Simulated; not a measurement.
Runs of the program on LaTe. The structure is cubic, space group Fm-3m (No. 225). Conventional cell: a = 6.436 Å, b = 6.436 Å, c = 6.436 Å, α = 90.00°, β = 90.00°, γ = 90.00°. La (site symmetry m-3m) has 6 Te at 3.22 Å as nearest neighbours. Around Te (site symmetry m-3m) lie 6 La at 3.22 Å.

```tsv
task	level	potentials or basis	spin	U	cell	k mesh	cutoff (eV)	smearing	moments locked	start of the occupations	double counting	hubbard projectors	basis error allowed	mesh quality	gap on the mesh (eV)	pressure (GPa)	moment (μB)
single point	PBE	all-electron LAPW, scalar-relativistic	off	-	as given	4 × 4 × 4	143	fermi-dirac 0.04 eV	-	-	-	-	0.003 eV/atom	coarse	none	(a)	-
relaxation of cell and atoms	PBE-LYP	all-electron LAPW, scalar-relativistic	collinear, random start, moments held on the sites	-	relaxed	7 × 7 × 7	-	fermi-dirac 0.1 eV	each atom's moment, at its start value	-	-	-	0.001 eV/atom	not flagged	-	-	0.06
elastic constants	LDA	all-electron LAPW, Dirac moment of small components	collinear, ferromagnetic start	-	as given	5 × 5 × 5	175	fermi-dirac 0.01 eV	-	-	-	-	0.001 eV/atom	coarse	none	-2.6	0.21
relaxation of the atoms	LDA+U	all-electron LAPW, scalar-relativistic	off	La f U = 7 eV	atoms relaxed from: atoms moved at random, drawn with an rms of 0.15 Å	5 × 5 × 5	-	fermi-dirac 0.025 eV	-	auto	amf	ortho-atomic	0.001 eV/atom	coarse	none	-2.6	-
```

Task: Estimate the missing entries.

Result: (a) 1.4.

Caveats: some runs use coarse meshes; the k mesh is thin for a metal, which can move the energy by tens of meV per atom (some runs); the SCF stop doesn't bound the stress (some runs); each atom's moment is held at its typed value, so this isn't a free magnetic state (some runs); elastic constants of metals need much finer meshes, so these are rough (some runs); U is the effective U less J, on atomic orbitals that reach past the spheres (some runs); U without spin polarisation on a metal has little footing (some runs); the U is typed as a test and isn't derived for this compound (some runs).

A k mesh can miss the band edges, and the runs leave out spin-orbit coupling on La, Te.

A gap of «none» marks a metal or a gap under the smearing width.

Wall time of the runs with 2 atoms in the input: PBE single point, 1 s; LDA elastic-constant run, 33 s; PBE-LYP cell relaxation, 34 s; LDA+U relaxation, 43 s. They ran on 2 threads of Intel Xeon 6975P-C (Granite Rapids). Launch command: `dft run input.yaml --threads 2 --pin off --max-ram 5120MiB --backend cpu --events-out ev --progress --plain --runs-dir out`. The times give a sense of scale, and aren't a controlled comparison. The hosts were shared, so the times are rough. The program was a development build.
